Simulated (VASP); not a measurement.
Results of a VASP single-point calculation on ZnCdSe2 (strained database structure)

POSCAR

```
Zn Cd Se
 1.0000000000000000
     4.1498434414999998    0.0000000000000000    0.0000000000000000
     0.0000000000000000    4.1498434414999998    0.0000000000000000
     0.0000000000000000    0.0000000000000000    6.0712910583999999
 Zn  Cd  Se
   1   1   2
Cartesian
  2.0749217207499999  2.0749217207499999  3.0356455292000000
  0.0000000000000000  0.0000000000000000  0.0000000000000000
  0.0000000000000000  2.0749217207499999  4.4114443515994841
  2.0749217207499999  0.0000000000000000  1.6598467068005154
```

```json
{"gap between bands v and c": "0.71 eV", "least direct gap": "0.71 eV"}
```

Band v is the last that the valence electrons fill when counted band by band, and c is the next. Levels in eV from the top of v:

```tsv
point	v−1	v	c	c+1
Γ	0.00	0.00	0.71	3.22
X	-1.01	-0.57	3.57	4.04
M	-1.97	-1.88	3.03	3.03
Z	-0.81	-0.81	3.22	3.57
R	-0.85	-0.53	2.25	2.36
A	-2.33	-2.33	4.79	5.16
```

Task: Which of these levels of theory gave these results?
A. PBE0
B. HSE06
C. PBEsol
D. PBE
E. LDA
F. r²SCAN
G. PBE with spin–orbit coupling

Result: D.

The INCAR was:

```
LCHARG = .FALSE.
LWAVE = .FALSE.
ISIF = 2
SIGMA = 0.02
ISMEAR = -1
IBRION = -1
ENCUT = 520
PREC = Accurate
NELM = 120
EDIFF = 1E-7
GGA = PE
NBANDS = 26
NSW = 0
LASPH = .TRUE.
LREAL = .FALSE.
```

Cost: the PBE single point behind this (4 atoms in its input) took 61 s (wall time) on one MPI rank of Intel Xeon Platinum 8488C. Launch command: `mpirun -np 1 vasp_std`. The host was shared, so the time is rough.
